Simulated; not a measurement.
# AlCu (P-1): reference runs, part 2 of 2

Earlier steps stand in the parts before.

### Step 3. Single point, PBE (atoms moved at random, drawn with an rms of 0.05 Å)

input.yaml

```yaml
crystal:
  lattice:
    - [4.0557218394, 0.0, 0.0]
    - [2.0103045806, 5.9866617049, 0.0]
    - [2.0213045388, 2.0893196188, 5.616871013]
  atoms:
    - { symbol: Cu, position: [0.097154, 0.222393, 0.564699] }
    - { symbol: Cu, position: [0.886082, 0.774505, 0.446868] }
    - { symbol: Cu, position: [0.25687, 0.762205, 0.718591] }
    - { symbol: Cu, position: [0.742018, 0.239099, 0.275217] }
    - { symbol: Cu, position: [-0.007235, -0.001411, -0.00367] }
    - { symbol: Al, position: [0.377218, 0.012291, 0.237277] }
    - { symbol: Al, position: [0.611248, 1.000906, 0.761377] }
    - { symbol: Al, position: [0.160796, 0.536651, 0.152797] }
    - { symbol: Al, position: [0.839683, 0.464467, 0.845929] }
    - { symbol: Al, position: [0.505618, 0.510083, 0.499586] }
kpoints:
  mp_grid: { grid: [7, 5, 5] }
scf:
  occupations: { method: fermi_dirac, width: 0.05 }
hamiltonian:
  xc: pbe
  pseudopotentials: { kind: all_electron, lapw: { basis_error: 0.001 } }
output:
  forces: true
  stress: true
  eigenvalues: true
  populations: true
```

Potentials or basis: all-electron LAPW, scalar-relativistic.

The run is started by

```console
dft run input.yaml --threads 8 --pin off --max-ram 24576MiB --backend cpu --events-out ev --progress --plain --runs-dir out
```

The log of the run:

```text
Warning: RAYON_NUM_THREADS=8 ignored (pool sized by the plan → 8); use --threads N
Cu: projections on atomic orbitals take those of the free atom 1s2 2s2 2p6 3s2 3p6 3d10 4s1, of charge +0.00 (hamiltonian.pseudopotentials.projection_atoms)
Al: projections on atomic orbitals take those of the free atom 1s2 2s2 2p6 3s2 3p1, of charge +0.00 (hamiltonian.pseudopotentials.projection_atoms)
LAPW: plane waves up to 9.181 Å⁻¹, error target 1.0e-3 eV per atom; small_component_spin mean_spin; Al in spheres of 1.089 Å, 11 of its electrons in bands, Dirac shells []; Cu in spheres of 1.232 Å, 19 of its electrons in bands, Dirac shells [] (how accurate: hamiltonian.pseudopotentials.lapw.basis_error, Limitations)
Engine: dft, x86_64-unknown-linux-gnu
Pseudopotentials: kind: all_electron
Pseudopotential: Cu, LAPW, valence charge 19, lapw/all_electron/scalar/gaussian/Cu, Koelling and Harmon's equation, gaussian nucleus
Pseudopotential: Al, LAPW, valence charge 11, lapw/all_electron/scalar/gaussian/Al, Koelling and Harmon's equation, gaussian nucleus
Functional definition: PBE
  parameter kappa = 0.804
  parameter beta = 0.06672455060314922
  exchange = pbe_x(kappa = kappa, mu = beta*pi^2/3)
  correlation = pbe_c(beta = beta)
Crystal: 10 atoms, lattice volume = 136.379 Å³
Basis set: ecut = 321.1165662480245 eV, 1791 PW (Γ), exchange–correlation at level 2
Bands: 90, of which v1, the nominal top of the filled ones, is band 75 counted from 1 (74 counted from 0)
Symmetry: 1 space group operations
Space group: P1 (ITA 1), of the structure as read, at distance tolerance 5.1e-5 Å
k-points: 88 of 175 (time reversal used)
Non-local potential: Cu, projectors of the file, none
Non-local potential: Al, projectors of the file, none
Initial density: superposition of atomic densities (chi_scale 0.1, normalization cell, long waves kept (reshape's long-wave potential 0.03 eV rms))
Initial wavefunctions: plane waves of lowest kinetic energy (no species holds an atomic orbital)
Functional: x = pbe(κ = 0.804, μ = 0.2195149727645171), c = pbe(β = 0.06672455060314922)
iter 1 solved again at ethr=5.68e-3 eV; its pass at ethr=1.00e-1 eV (dr2=8.52e0 eV) is discarded
SCF iter   1: F=—  HF=-258220.662545 eV  |F-HF|=—  |Δ(HF+E_count)|=         —  Δρ=7.09e-2  dr2=8.53e0  ethr=5.68e-3  ⟨swp⟩=2.0  Hψ=51533  notcnv=0
preconditioner: auto → Kerker (q_TF=auto, 2.772 Å⁻¹)  [metal: Δε(μ)=0.015 eV  Ē_g=7.382 eV  σ=0.050 eV  W_gap=0.07  n_scr=46 (ndim 8)  ℏωp=26.6 eV  f_vac=0.000  D(μ)=2.73/eV (n_scr^D=16)]
SCF iter   2: F=—  HF=-258243.149372 eV  |F-HF|=—  |Δ(HF+E_count)|=    2.25e1  Δρ=5.54e-2  dr2=8.56e0  ethr=5.68e-3  ⟨swp⟩=3.0  Hψ=27228  notcnv=0
[... 30 lines left out ...]
  E_smearing   = -0.016860  (= −TS)
  E_closure    = 0.000000  (closes the sum)
  E_atoms      = -258171.576901  (free atoms, spherical and without spin; not in F)
  Σ components = -258211.144639   (vs F -258211.144639, Δ=0.00e0)
  Basis errors (estimates in eV, not in F): energy 2.6e-4 per atom: plane waves 2.2e-4 (1.2e-4 summed), levels above the bands 9.7e-52, relativity 1.4e-8, radial functions 3.2e-5, core shells 1.8e-10; eigenvalues (radial functions only) 5.9e-7; not estimated: angular momenta, meshes, grids; target (lapw.basis_error) 1.0e-3; muffin-tin radii Al 1.089 Å, Cu 1.232 Å
--- Forces (eV/Å), atoms counted from 1 ---
  atom   1  Cu     0.21905948     0.25692201    -0.56618760
  atom   2  Cu     0.24030680     0.07760144    -0.20154347
  atom   3  Cu    -0.09340015     0.20997286     0.41095053
  atom   4  Cu     0.04178934     0.35429183     0.08647843
  atom   5  Cu     0.19967110     0.08953762     0.40028776
  atom   6  Al    -0.28201620    -0.09489307    -0.07361335
  atom   7  Al     0.01068317    -0.16727658     0.03983914
  atom   8  Al    -0.06459408     0.02658120    -0.13759809
  atom   9  Al     0.16088141    -0.02394009     0.33187467
  atom  10  Al    -0.43237687    -0.72877976    -0.29049678
  max |Σ_I F_I| component: 1.75e-5 eV/Å
--- Stress (GPa, compression-positive) ---
        5.148466       0.052808      -0.123200
        0.052808       4.295078      -0.048571
       -0.123200      -0.048571       3.830626
  P = ⅓ Tr σ = 4.4247 GPa (44.247 kbar)
--- Band table (eV; the first three rows and the last of 88) ---
  k-point 0: bands = ["-100.3528", "-100.3260", "-100.2878", "-100.2605", "-100.1960", "-90.0203", "-90.0086", "-89.9464", "-89.9288", "-89.9044", "-57.7587", "-57.7040", "-57.7035", "-57.6914", "-57.6877", "-57.6718", "-57.6676", "-57.6502", "-57.6492", "-57.6261", "-57.6213", "-57.6078", "-57.5995", "-57.5391", "-57.5140", "-51.4946", "-51.4878", "-51.4820", "-51.4764", "-51.4674", "-51.4543", "-51.4327", "-51.4151", "-51.4081", "-51.3927", "-51.3901", "-51.3854", "-51.3671", "-51.3604", "-51.3402", "2.4522", "6.5623", "6.6458", "6.8237", "7.0279", "7.7713", "7.8378", "8.3682", "8.4549", "8.6341", "8.7194", "8.8220", "8.8541", "8.9125", "9.0413", "9.1854", "9.2999", "9.3105", "9.3988", "9.4108", "9.6043", "9.6365", "9.7379", "9.7951", "9.8754", "9.9383", "10.1735", "10.2256", "10.4889", "10.7113", "10.8551", "11.2097", "12.9619", "13.2533", "14.4459", "14.7482", "14.8485", "15.4618", "15.5712", "15.7204", "16.8018", "17.4233", "19.6136", "19.7150", "19.8401", "19.9635", "20.0113", "20.1840", "20.2104", "20.5469"]
  k-point 1: bands = ["-100.3528", "-100.3260", "-100.2878", "-100.2605", "-100.1960", "-90.0203", "-90.0086", "-89.9464", "-89.9288", "-89.9044", "-57.7587", "-57.7040", "-57.7035", "-57.6914", "-57.6877", "-57.6718", "-57.6676", "-57.6502", "-57.6492", "-57.6258", "-57.6215", "-57.6078", "-57.5995", "-57.5393", "-57.5140", "-51.4946", "-51.4878", "-51.4820", "-51.4764", "-51.4674", "-51.4543", "-51.4327", "-51.4151", "-51.4081", "-51.3927", "-51.3901", "-51.3854", "-51.3671", "-51.3604", "-51.3402", "2.6358", "5.4097", "6.3447", "7.0426", "7.4754", "7.9289", "8.1408", "8.4132", "8.5054", "8.6923", "8.8146", "8.8350", "8.8587", "8.8653", "9.0258", "9.1089", "9.1580", "9.2517", "9.4983", "9.5832", "9.6079", "9.6273", "9.8238", "9.9006", "9.9464", "9.9984", "10.1334", "10.1719", "10.4290", "10.7077", "11.1812", "11.7841", "12.5804", "13.4964", "13.7460", "14.2678", "14.6474", "15.4313", "15.6496", "16.4653", "17.3392", "17.6799", "18.3607", "18.4192", "18.8597", "19.1843", "19.7000", "20.1934", "20.3902", "20.7764"]
  k-point 2: bands = ["-100.3528", "-100.3260", "-100.2878", "-100.2605", "-100.1960", "-90.0203", "-90.0086", "-89.9464", "-89.9288", "-89.9044", "-57.7588", "-57.7042", "-57.7035", "-57.6914", "-57.6877", "-57.6717", "-57.6675", "-57.6502", "-57.6491", "-57.6253", "-57.6217", "-57.6079", "-57.5995", "-57.5395", "-57.5139", "-51.4946", "-51.4878", "-51.4820", "-51.4764", "-51.4674", "-51.4543", "-51.4327", "-51.4151", "-51.4081", "-51.3927", "-51.3901", "-51.3854", "-51.3671", "-51.3604", "-51.3403", "3.1454", "4.2590", "6.1376", "6.7918", "7.8775", "8.0930", "8.2682", "8.5384", "8.6981", "8.7509", "8.7602", "8.8237", "8.8808", "8.8861", "9.0093", "9.0719", "9.1665", "9.2452", "9.4442", "9.5749", "9.7183", "9.7942", "9.8547", "9.9292", "10.0213", "10.0492", "10.1642", "10.1785", "10.3838", "10.7030", "12.3851", "12.4335", "12.6900", "12.9095", "12.9729", "14.4835", "15.1854", "15.2386", "15.3196", "15.5967", "16.6718", "16.7467", "17.7245", "18.0102", "19.2041", "19.3774", "19.8027", "19.9833", "20.7540", "21.0081"]
  k-point 87: bands = ["-100.3527", "-100.3260", "-100.2878", "-100.2605", "-100.1960", "-90.0203", "-90.0086", "-89.9464", "-89.9288", "-89.9044", "-57.7596", "-57.7047", "-57.6989", "-57.6917", "-57.6903", "-57.6736", "-57.6692", "-57.6500", "-57.6478", "-57.6255", "-57.6206", "-57.6079", "-57.5993", "-57.5394", "-57.5139", "-51.4946", "-51.4885", "-51.4818", "-51.4761", "-51.4674", "-51.4543", "-51.4326", "-51.4151", "-51.4080", "-51.3927", "-51.3901", "-51.3855", "-51.3672", "-51.3605", "-51.3402", "5.0744", "5.3608", "6.0011", "6.7526", "7.0176", "7.9174", "8.0767", "8.3786", "8.4617", "8.6091", "8.7595", "8.8755", "8.9450", "9.0588", "9.1035", "9.2878", "9.3725", "9.4204", "9.4690", "9.4840", "9.5489", "9.6382", "9.7221", "9.8578", "9.9150", "10.0243", "10.0608", "10.1063", "10.1591", "10.2137", "10.8503", "11.0950", "11.4070", "11.6690", "12.2713", "12.6170", "13.8691", "14.8430", "15.7763", "15.8928", "17.3449", "18.2882", "18.6449", "18.7849", "19.1781", "19.4405", "19.7808", "20.4488", "21.0916", "21.3304"]
--- Löwdin populations: 10 sites ---
  site symbol       q [e]
     0     Cu     28.3118
     1     Cu     28.3084
     2     Cu     28.3033
     3     Cu     28.3009
     4     Cu     28.3219
     5     Al     13.6589
     6     Al     13.6652
     7     Al     13.4481
     8     Al     13.4420
     9     Al     13.5041
  spilling = 0.003502 (of n_electrons = 210.000000)
```

It took 3.4 min on 8 threads of Intel Xeon Platinum 8259CL at 2.50GHz (Skylake/Cascade Lake), shared host; peak memory 2.9 GiB.

Results:

| Quantity | Value |
| --- | --- |
| Free energy | -258211.1446 eV |
| Pressure | 4.4 GPa |
| Largest force | 0.896 eV/Å |
| Band gap on the k mesh | none (metal or under the smearing width) |
| Loewdin charges | Cu +0.69, +0.70, +0.68; Al -0.66, -0.67, -0.45, -0.44, -0.50 e |

Forces on the atoms (eV/Å):
```
Cu   0.219  0.257 -0.566
Cu   0.240  0.078 -0.202
Cu  -0.093  0.210  0.411
Cu   0.042  0.354  0.086
Cu   0.200  0.090  0.400
Al  -0.282 -0.095 -0.074
Al   0.011 -0.167  0.040
Al  -0.065  0.027 -0.138
Al   0.161 -0.024  0.332
Al  -0.432 -0.729 -0.290
```

Stress tensor (GPa, compression positive):
```
 5.15  0.05 -0.12
 0.05  4.30 -0.05
-0.12 -0.05  3.83
```

Caveat: the atomic charges don't sum to the cell's charge.
